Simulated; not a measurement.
How much does the functional matter for the cell of In2Au?

Start: a database entry of this compound, its volume slightly rescaled.

```
Au In
1.0
     0.00000    3.27150    3.27150
     3.27150    0.00000    3.27150
     3.27150    3.27150    0.00000
Au In
1 2
Direct
  0.00000 0.00000 0.00000
  0.25000 0.25000 0.25000
  0.75000 0.75000 0.75000
```

Atoms and cell were relaxed at zero pressure with plane-wave PAW DFT (one set of PAW datasets, made under PBE, for all functionals; 420 eV, r2SCAN 500 eV; 8×8×8 Γ-centred mesh, fermi-dirac occupations of width 0.020 eV; no spin polarisation, no spin-orbit coupling, no dispersion correction), keeping the symmetry (Fm-3m, No. 225).

Four functionals were used, LDA, PBEsol, PBE and r2SCAN. Their relaxed conventional cells, unnamed:

| run | a (Å) | volume (Å³/atom) |
| --- | --- | --- |
| A | 6.538 | 23.28 |
| B | 6.685 | 24.90 |
| C | 6.575 | 23.68 |
| D | 6.467 | 22.54 |

Problem. Which run is LDA's and which PBE's?

Solution. D is LDA, which overbinds and gives the smallest cell, and B is PBE, as a rule the largest. Of the two between, A is PBEsol and C is r2SCAN, an order that varies from crystal to crystal. Formation energies in eV an atom: LDA -0.278, PBEsol -0.255, PBE -0.247, r2SCAN -0.316.

Caveats: each relaxation keeps the start's symmetry, so a distorted cell may lie lower; computed cells are at 0 K with fixed nuclei; no spin-orbit coupling, which moves formation energies of heavy elements; formation energies are at zero smearing against the elements' usual phases under the same functional, gases as free molecules, uncorrected.

Run times: 5 timed runs behind this (inputs of 3 atoms) took 7.2 to 19 s of wall time each (median 10 s), on 2 threads of Intel Xeon Platinum 8375C (Ice Lake). Launch command: `dft run input.yaml --threads 2 --pin off --max-ram 5632MiB --backend cpu --events-out ev --progress --plain --runs-dir out`. The hosts were shared, so the times are rough. The program was a development build.
